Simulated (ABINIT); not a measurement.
# SiC (Moissanite 3C) (F-43m) in ABINIT: a series of runs

Aim: see how the results for SiC (Moissanite 3C) move with the level of theory and the settings. Levels: BLYP, AM05. Tasks: single point.

All numbers are computed with ABINIT 10.8.3 (patched build); they aren't measurements. Logs are shortened: lines on timing, memory, paths and dates and some standing lists are left out, and cuts for length are marked. The log counts tension as positive stress, the text compression.

**The experiment to reproduce.**

“Insight into the structural, elastic and electronic properties of a new orthorhombic 6O-SiC polytype”, 2020, pmc:7200658 quotes, for a bulk crystal of SiC: band gap 2.4 eV (indirect).

The runs below are set against these values where they give the same quantity.

## 1. Starting point

The structure is cubic, space group F-43m (No. 216). Conventional cell: a = 4.358 Å, b = 4.358 Å, c = 4.358 Å, α = 90.00°, β = 90.00°, γ = 90.00°. Si (site symmetry -43m) has 4 C at 1.89 Å as nearest neighbours. Around C (site symmetry -43m) lie 4 Si at 1.89 Å.

## 2. Single point, BLYP

Contents of run.abi:

```
# Pseudopotentials
pp_dirpath "./"
pseudos "Si.GGA_PBE-JTH.xml, C.GGA_PBE-JTH.xml"

# Structure
acell 3.0815713524 3.0815713524 3.0815713524 Angstrom
rprim
     0.0000000000     0.7071067812     0.7071067812
     0.7071067812     0.0000000000     0.7071067812
     0.7071067812     0.7071067812     0.0000000000
ntypat 2
znucl 14 6
natom 2
typat 1 2
xred
     0.0000000000     0.0000000000     0.0000000000
     0.7500000000     0.7500000000     0.7500000000

# Plane-wave basis
ecut 625.861884 eV
pawecutdg 45.0
pawxcdev 0

# k points
kptopt 1
ngkpt 10 10 10
nshiftk 1
shiftk 0.0 0.0 0.0

# Exchange and correlation
ixc -106131

# Bands and occupations
nband 8
occopt 3
tsmear 0.05 eV

# SCF cycle
nstep 100
tolvrs 1.0e-9

# Output
iomode 3
prtwf 0
prtden 0
prteig 0
prtebands 0
enunit 2
```

Potentials or basis: JTH PAW PBE v2.0.

On the command line:

```bash
> abinit run.abi > log 2>&1
```

run.abo:

```text
.Version 10.8.3 of ABINIT
 Symmetries : space group F-4 3 m (#216); Bravais cF (face-center cubic)
================================================================================
 Values of the parameters that define the memory need of the present run
     intxc =       0    ionmov =       0      iscf =      17    lmnmax =       8
     lnmax =       4     mgfft =      27  mpssoang =       2    mqgrid =    3001
     natom =       2  nloc_mem =       2    nspden =       1   nspinor =       1
    nsppol =       1      nsym =      24    n1xccc =       1    ntypat =       2
    occopt =       3   xclevel =       2
       mpw =         748          nfft =       19683          nkpt =          47
 PAW method is used; the additional fine FFT grid is defined by:
   mgfftf=        36    nfftf =     46656
================================================================================
================================================================================

--------------------------------------------------------------------------------
------------- Echo of variables that govern the present computation ------------
--------------------------------------------------------------------------------
 -outvars: echo values of preprocessed input variables --------
            acell      5.8233258935E+00  5.8233258935E+00  5.8233258935E+00 Bohr
              amu      2.80855000E+01  1.20110000E+01
             ecut      2.30000000E+01 Hartree
           enunit           2
              ixc     -106131
         kptrlatt       10    0    0      0   10    0      0    0   10
          kptrlen      5.82332589E+01
            natom           2
            nband           8
            ngfft          27      27      27
          ngfftdg          36      36      36
             nkpt          47
            nstep         100
             nsym          24
           ntypat           2
           occopt           3
        pawecutdg      4.50000000E+01 Hartree
         pawxcdev           0
           prtden           0
        prtebands           0
           prteig           0
            prtwf           0
            rprim      0.0000000000E+00  7.0710678120E-01  7.0710678120E-01
                       7.0710678120E-01  0.0000000000E+00  7.0710678120E-01
                       7.0710678120E-01  7.0710678120E-01  0.0000000000E+00
          spgroup         216
           tolvrs      1.00000000E-09
           tsmear      1.83746611E-03 Hartree
            typat      1  2
           useylm           1
           xangst      0.0000000000E+00  0.0000000000E+00  0.0000000000E+00
                       3.2685000001E+00  3.2685000001E+00  3.2685000001E+00
            xcart      0.0000000000E+00  0.0000000000E+00  0.0000000000E+00
                       6.1765698426E+00  6.1765698426E+00  6.1765698426E+00
             xred      0.0000000000E+00  0.0000000000E+00  0.0000000000E+00
                       7.5000000000E-01  7.5000000000E-01  7.5000000000E-01
            znucl       14.00000    6.00000

================================================================================

 chkinp: Checking input parameters for consistency.

================================================================================
== DATASET  1 ==================================================================

--- !DatasetInfo
iteration_state: {dtset: 1, }
dimensions: {natom: 2, nkpt: 47, mband: 8, nsppol: 1, nspinor: 1, nspden: 1, mpw: 748, }
cutoff_energies: {ecut:  23.0, pawecutdg:  45.0, }
electrons: {nelect:   8.00000000E+00, charge:   0.00000000E+00, occopt:   3.00000000E+00, tsmear:   1.83746611E-03, }
meta: {optdriver: 0, ionmov: 0, optcell: 0, iscf: 17, paral_kgb: 0, }
...

 Real(R)+Recip(G) space primitive vectors, cartesian coordinates (Bohr,Bohr^-1):
 R(1)=  0.0000000  4.1177132  4.1177132  G(1)= -0.1214266  0.1214266  0.1214266
 R(2)=  4.1177132  0.0000000  4.1177132  G(2)=  0.1214266 -0.1214266  0.1214266
 R(3)=  4.1177132  4.1177132  0.0000000  G(3)=  0.1214266  0.1214266 -0.1214266
 Unit cell volume ucvol=  1.3963629E+02 bohr^3
 Angles (23,13,12)=  6.00000000E+01  6.00000000E+01  6.00000000E+01 degrees

 Coarse grid specifications (used for wave-functions):

 getcut: wavevector=  0.0000  0.0000  0.0000  ngfft=  27  27  27
         ecut(hartree)=     23.000   => boxcut(ratio)=   2.07117

 Fine grid specifications (used for densities):

 getcut: wavevector=  0.0000  0.0000  0.0000  ngfft=  36  36  36
         ecut(hartree)=     45.000   => boxcut(ratio)=   2.04720

--- Pseudopotential description ------------------------------------------------
- pspini: atom type   1  psp file is ./Si.GGA_PBE-JTH.xml
 Pseudopotential format is: paw10
 basis_size (lnmax)=  4 (lmn_size=  8), orbitals=   0   0   1   1
 Spheres core radius: rc_sph= 1.90944987
 Shapefunction is BESSEL type: shapef(r,l)=aa(1,l)*jl(q(1,l)*r)+aa(2,l)*jl(q(2,l)*r)
 Radius for shape functions =  1.60149249
 Compensation charge density is not taken into account in XC energy/potential

- pspini: atom type   2  psp file is ./C.GGA_PBE-JTH.xml
 Pseudopotential format is: paw10
 basis_size (lnmax)=  4 (lmn_size=  8), orbitals=   0   0   1   1
 Spheres core radius: rc_sph= 1.50736703
 Shapefunction is SIN type: shapef(r)=[sin(pi*r/rshp)/(pi*r/rshp)]**2
 Radius for shape functions =  1.30052589
 Compensation charge density is not taken into account in XC energy/potential

   7.28524040E+01                                ecore*ucvol(ha*bohr**3)
--------------------------------------------------------------------------------

[... 7 lines left out ...]

     iter   Etot(hartree)      deltaE(h)  residm     nres2
 ETOT  1  -9.7530910533059    -9.753E+00 4.287E-01 2.947E+01
 ETOT  2  -9.7076091422418     4.548E-02 1.287E-01 3.696E+00
 ETOT  3  -9.7037174555056     3.892E-03 3.864E-02 5.151E-01
 ETOT  4  -9.7039483402204    -2.309E-04 5.165E-03 6.570E-03
 ETOT  5  -9.7039775988648    -2.926E-05 3.101E-04 8.575E-04
 ETOT  6  -9.7039852503318    -7.651E-06 2.650E-04 6.613E-05
 ETOT  7  -9.7039861887776    -9.384E-07 9.329E-05 2.198E-06
 ETOT  8  -9.7039864106656    -2.219E-07 7.683E-05 1.459E-06
 ETOT  9  -9.7039864594800    -4.881E-08 2.659E-05 1.730E-07
 ETOT 10  -9.7039864718408    -1.236E-08 2.204E-05 1.043E-08
 ETOT 11  -9.7039864751796    -3.339E-09 1.088E-05 3.626E-09
 ETOT 12  -9.7039864760537    -8.741E-10 6.537E-06 4.977E-10

 At SCF step   12       nres2   =  4.98E-10 < tolvrs=  1.00E-09 =>converged.

 Cartesian components of stress tensor (hartree/bohr^3)
  sigma(1 1)= -2.76530127E-04  sigma(3 2)=  0.00000000E+00
  sigma(2 2)= -2.76530127E-04  sigma(3 1)=  0.00000000E+00
  sigma(3 3)= -2.76530127E-04  sigma(2 1)=  0.00000000E+00

--- !ResultsGS
iteration_state: {dtset: 1, }
comment   : Summary of ground state results
lattice_vectors:
- [  0.0000000,   4.1177132,   4.1177132, ]
- [  4.1177132,   0.0000000,   4.1177132, ]
- [  4.1177132,   4.1177132,   0.0000000, ]
lattice_lengths: [   5.82333,    5.82333,    5.82333, ]
lattice_angles: [ 60.000,  60.000,  60.000, ] # degrees, (23, 13, 12)
lattice_volume:   1.3963629E+02
convergence: {deltae: -8.741E-10, res2:  4.977E-10, residm:  6.537E-06, diffor: null, }
etotal    :  -9.70398648E+00
entropy   :   0.00000000E+00
fermie    :   3.31733168E-01
cartesian_stress_tensor: # hartree/bohr^3
- [ -2.76530127E-04,   0.00000000E+00,   0.00000000E+00, ]
- [  0.00000000E+00,  -2.76530127E-04,   0.00000000E+00, ]
- [  0.00000000E+00,   0.00000000E+00,  -2.76530127E-04, ]
pressure_GPa:   8.1358E+00
xred      :
- [  0.0000E+00,   0.0000E+00,   0.0000E+00, Si]
- [  7.5000E-01,   7.5000E-01,   7.5000E-01,  C]
cartesian_forces: # hartree/bohr
- [ -1.63479404E-29,  -1.63479404E-29,   4.90438213E-29, ]
- [  1.63479404E-29,   1.63479404E-29,  -4.90438213E-29, ]
force_length_stats: {min:   5.42199845E-29, max:   5.42199845E-29, mean:   5.42199845E-29, }
...

 Integrated electronic density in atomic spheres:
 ------------------------------------------------
 Atom  Sphere_radius  Integrated_density
    1        1.90945          1.70549336
    2        1.50737          2.59925173

================================================================================

 ----iterations are completed or convergence reached----

 Mean square residual over all n,k,spin=   34.987E-09; max=  65.369E-07
 reduced coordinates (array xred) for    2 atoms
       0.000000000000      0.000000000000      0.000000000000
       0.750000000000      0.750000000000      0.750000000000
 rms dE/dt=  4.2574E-28; max dE/dt=  5.3853E-28; dE/dt below (all hartree)
    1      -0.000000000000     -0.000000000000      0.000000000000
    2      -0.000000000000     -0.000000000000      0.000000000000

 cartesian coordinates (angstrom) at end:
    1      0.00000000000000     0.00000000000000     0.00000000000000
    2      3.26850000005054     3.26850000005054     3.26850000005054

 cartesian forces (hartree/bohr) at end:
    1     -0.00000000000000    -0.00000000000000     0.00000000000000
    2      0.00000000000000     0.00000000000000    -0.00000000000000
 frms,max,avg= 3.1303923E-29 4.9043821E-29   0.000E+00  0.000E+00  0.000E+00 h/b

 cartesian forces (eV/Angstrom) at end:
    1     -0.00000000000000    -0.00000000000000     0.00000000000000
    2      0.00000000000000     0.00000000000000    -0.00000000000000
 frms,max,avg= 1.6097124E-27 2.5219347E-27   0.000E+00  0.000E+00  0.000E+00 e/A
 length scales=  5.823325893479  5.823325893479  5.823325893479 bohr
              =  3.081571352400  3.081571352400  3.081571352400 angstroms
 Fermi (or HOMO) energy (hartree) =   0.33173   Average Vxc (hartree)=  -0.39578
 Eigenvalues (hartree) for nkpt=  47  k points:
 kpt#   1, nband=  8, wtk=  0.00100, kpt=  0.0000  0.0000  0.0000 (reduced coord)
  -0.26244    0.29991    0.29991    0.29991    0.53353    0.57018    0.57018    0.57018
      occupation numbers for kpt#   1
   2.00000    2.00000    2.00000    2.00000    0.00000    0.00000    0.00000    0.00000
 prteigrs : prtvol=0 or 1, do not print more k-points.

 Fermi (or HOMO) energy (eV) =   9.02692   Average Vxc (eV)= -10.76976
 Eigenvalues (   eV  ) for nkpt=  47  k points:
 kpt#   1, nband=  8, wtk=  0.00100, kpt=  0.0000  0.0000  0.0000 (reduced coord)
  -7.14122    8.16093    8.16093    8.16093   14.51814   15.51530   15.51530   15.51530
 prteigrs : prtvol=0 or 1, do not print more k-points.

--- !EnergyTerms
iteration_state     : {dtset: 1, }
comment             : Components of total free energy in Hartree
kinetic             :  5.13752758030099E+00
hartree             :  1.22164034304053E+00
xc                  : -4.60652357101330E+00
Ewald energy        : -1.04656108773520E+01
psp_core            :  5.21729746777271E-01
local_psp           : -4.13611481376636E+00
PAW spherical_terms :  2.62336015335303E+00
internal            : -9.70399143865989E+00
'-kT*entropy'       : -2.51895725206603E-11
total_energy        : -9.70399143868508E+00
total_energy_eV     : -2.64059059165753E+02
...

--- !EnergyTermsDC
iteration_state     : {dtset: 1, }
comment             : '"Double-counting" decomposition of free energy'
band_energy         :  6.81797536301825E-01
Ewald energy        : -1.04656108773520E+01
psp_core            :  5.21729746777271E-01
xc_dc               : -1.83984958403608E+00
PAW spherical_terms :  1.39794670228050E+00
internal            : -9.70398647602853E+00
'-kT*entropy'       : -2.51895725206603E-11
total_energy_dc     : -9.70398647605371E+00
total_energy_dc_eV  : -2.64058924125674E+02
...

--- !EnergyTermsWithPAWCore
iteration_state     : {dtset: 1, }
comment             : 'Components of total free energy, including PAW core contributions'
Total energy        : -3.28314862862042E+02
Total energy DC     : -3.28314857899410E+02
Total energy (eV)   : -8.93390254363530E+03
Total energy DC (eV): -8.93390240859522E+03
...

 Cartesian components of stress tensor (hartree/bohr^3)
  sigma(1 1)= -2.76530127E-04  sigma(3 2)=  0.00000000E+00
  sigma(2 2)= -2.76530127E-04  sigma(3 1)=  0.00000000E+00
  sigma(3 3)= -2.76530127E-04  sigma(2 1)=  0.00000000E+00

-Cartesian components of stress tensor (GPa)         [Pressure=  8.1358E+00 GPa]
- sigma(1 1)= -8.13579722E+00  sigma(3 2)=  0.00000000E+00
- sigma(2 2)= -8.13579722E+00  sigma(3 1)=  0.00000000E+00
- sigma(3 3)= -8.13579722E+00  sigma(2 1)=  0.00000000E+00

== END DATASET(S) ==============================================================
================================================================================

 -outvars: echo values of variables after computation  --------
            acell      5.8233258935E+00  5.8233258935E+00  5.8233258935E+00 Bohr
           etotal     -9.7039864761E+00
            fcart     -1.6347940433E-29 -1.6347940433E-29  4.9043821299E-29
                       1.6347940433E-29  1.6347940433E-29 -4.9043821299E-29
            rprim      0.0000000000E+00  7.0710678120E-01  7.0710678120E-01
                       7.0710678120E-01  0.0000000000E+00  7.0710678120E-01
                       7.0710678120E-01  7.0710678120E-01  0.0000000000E+00
           strten     -2.7653012672E-04 -2.7653012672E-04 -2.7653012672E-04
                       0.0000000000E+00  0.0000000000E+00  0.0000000000E+00
           xangst      0.0000000000E+00  0.0000000000E+00  0.0000000000E+00
                       3.2685000001E+00  3.2685000001E+00  3.2685000001E+00
             xred      0.0000000000E+00  0.0000000000E+00  0.0000000000E+00
                       7.5000000000E-01  7.5000000000E-01  7.5000000000E-01
 Calculation completed.
```

Wall time 11 s (1 thread of Arm Neoverse V2, shared host); peak memory 0.09 GiB.

Results:

```
Free energy                                           : -264.0589 eV
Pressure                                              : 8.1 GPa
Band gap on the k mesh                                : 1.70 eV, indirect (least direct gap 4.85 eV)
Valence electrons inside the program's atomic spheres : Si 1.71; C 2.60
```

Caveat: the PAW data sets were made with another functional, which shifts forces and pressure a little.

[end of part 1 of 2]
